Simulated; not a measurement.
The system is NbTe2.

```
CELL_PARAMETERS angstrom
3.72046 0.00000 0.00000
-1.86023 3.22202 0.00000
0.00000 0.00000 7.14827
ATOMIC_POSITIONS crystal
Te 0.33333 0.66667 0.25437
Te 0.66667 0.33333 0.74563
Nb 0.00000 0.00000 0.00000
```

Measurements of this composition are mostly on another form, of space group No. 12.

```yaml
Program: an electronic-structure code
Task: relaxation of cell and atoms
Functional: LDA
Potentials_or_basis: built-in PAW
Cutoff: "420 eV (not typed: the program's choice for these potentials)"
k_mesh: 8 × 8 × 4
Occupations: fermi-dirac, width 0.05 eV
Spin: no spin polarisation
```

At the start: volume 28.56 Å³/atom.

Problem. How do energy, volume and symmetry change on relaxing?

Solution. It ends after 7 steps and the volume is 24.86 Å³/atom (-13.0 %); space group P-3m1 (No. 164, to 0.05 Å).

Step by step:
```
step  energy change (eV)  largest force (eV/Å)  volume (Å³)
   1              0.0000                0.3128        85.69
   2             -0.0979                0.6031        75.16
   3             -0.1494                0.1305        75.46
   4             -0.1578                0.0350        75.02
   5             -0.1581                0.0070        74.19
   6             -0.1583                0.0003        74.58
   7             -0.1565                0.0005        74.58
```

Final structure:
```cif
data_structure
_symmetry_space_group_name_H-M 'P 1'
_symmetry_Int_Tables_number 1
_cell_length_a 3.6093
_cell_length_b 3.6093
_cell_length_c 6.6106
_cell_angle_alpha 90.000
_cell_angle_beta 90.000
_cell_angle_gamma 120.000
_cell_volume 74.58
loop_
_atom_site_label
_atom_site_type_symbol
_atom_site_fract_x
_atom_site_fract_y
_atom_site_fract_z
_atom_site_occupancy
Te1 Te 0.33333 0.66667 0.27495 1
Te2 Te 0.66667 0.33333 0.72505 1
Nb1 Nb 0.00000 0.00000 0.00000 1
```

Caveat: the plane-wave basis is chosen anew once the cell has moved, so the energies of steps on either side of that aren't comparable; the PAW data sets come from PBE, with cores solved anew for the run's functional, which leaves a small shift of forces and pressure.

Run time: the LDA cell relaxation behind this (3 atoms in its input) took 78 s of wall time on 2 threads of AMD EPYC (Zen 3), with a peak memory of 0.42 GiB. The command was `dft run input.yaml --threads 2 --pin off --max-ram 5632MiB --backend cpu --events-out ev --progress --plain --runs-dir out`. The host was shared, and the program was a development build.
